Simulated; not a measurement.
SiC (Moissanite 3C): equation of state with B3LYP5

Crystal: SiC (Moissanite 3C).

```xyz
2
Lattice="0.0000 2.1790 2.1790 2.1790 0.0000 2.1790 2.1790 2.1790 0.0000" Properties=species:S:1:pos:R:3 pbc="T T T"
Si    0.0000    0.0000    0.0000
C     3.2685    3.2685    3.2685
```

* Program: an electronic-structure code
* Task: equation of state
* Functional: B3LYP5
* Potentials or basis: built-in PAW
* Cutoff: 420 eV
* Density cutoff: 1680 eV
* k mesh: 5 × 5 × 5
* Occupations: fermi-dirac, width 0.05 eV
* Spin: no spin polarisation

The equilibrium volume is 10.48 Å³/atom. The bulk modulus is 218 GPa and the pressure derivative of the bulk modulus is 4.0 (rough: it moves with the points fitted).

Energy against volume, from the lowest point:
```csv
volume (Å³/atom),energy (meV/atom)
9.725,41.56
9.932,21.07
10.139,7.63
10.346,0.88
10.553,0.00
10.760,4.57
10.967,13.86
```

All runs of the series together: 33 s on 2 threads of AMD EPYC 7R43 64-Core Processor (Zen 3), on a shared host.

Caveat: the k mesh is coarse (spacing up to 0.50 Å⁻¹), so the values aren't converged, least of all with exact exchange; the potentials were made for another functional, which shifts forces and pressure. Zero-point motion and thermal expansion aren't in these numbers.
